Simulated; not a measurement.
CaBr2: computed properties

These are results of an electronic-structure code, DFT LDA, scalar-relativistic, plane waves, PAW, not measurements.

Cutoff 420 eV; k points 4×4×6 on the computed 6-atom cell (Γ-centred); Gaussian smearing, width 0.02 eV; no spin polarisation.

The structure is relaxed at this level of theory with its symmetry kept. Whether it is the stable form of this composition wasn't checked.

```cif
data_structure
_symmetry_space_group_name_H-M 'Pnnm'
_symmetry_Int_Tables_number 58
_cell_length_a 6.3464
_cell_length_b 6.7459
_cell_length_c 4.2087
_cell_angle_alpha 90.000
_cell_angle_beta 90.000
_cell_angle_gamma 90.000
_cell_volume 180.19
loop_
_atom_site_label
_atom_site_type_symbol
_atom_site_symmetry_multiplicity
_atom_site_Wyckoff_symbol
_atom_site_fract_x
_atom_site_fract_y
_atom_site_fract_z
_atom_site_occupancy
Ca1 Ca 2 a 0.00000 0.00000 0.00000 1
Br1 Br 4 g 0.25150 0.34751 0.00000 1
```

```json
{"Space group": "Pnnm (No. 58)", "Volume per atom": "30.03 Å³", "Formation energy from the elements' standard states (Br, Hg as crystals; uncorrected)": "-2.057 eV/atom", "Kohn–Sham band gap": "4.27 eV, direct at Γ", "Löwdin character of the top 1 eV of the valence band": "Br 4p 98 %", "Electron masses at the edge by Cartesian direction of the standard setting (m_e; degenerate bands sorted by energy; no spin-orbit coupling)": "x: 1.1; y: 0.98; z: 0.46", "Hole masses at the edge by Cartesian direction of the standard setting (m_e; degenerate bands sorted by energy; no spin-orbit coupling)": "x: 0.34; y: 1.7; z: 1.8", "Bulk modulus": "26.4 GPa", "Its pressure derivative": "6.8", "Electronic dielectric constant xx, yy, zz of the standard setting (independent particles)": "3.9, 3.9, 3.9", "Bader charges (e)": "Ca (2 in the cell) 1.47, Br (4 in the cell) -0.73"}
```

Cost: 12 runs of about 14 core-minutes in all, on Arm Neoverse V1 (shared hosts).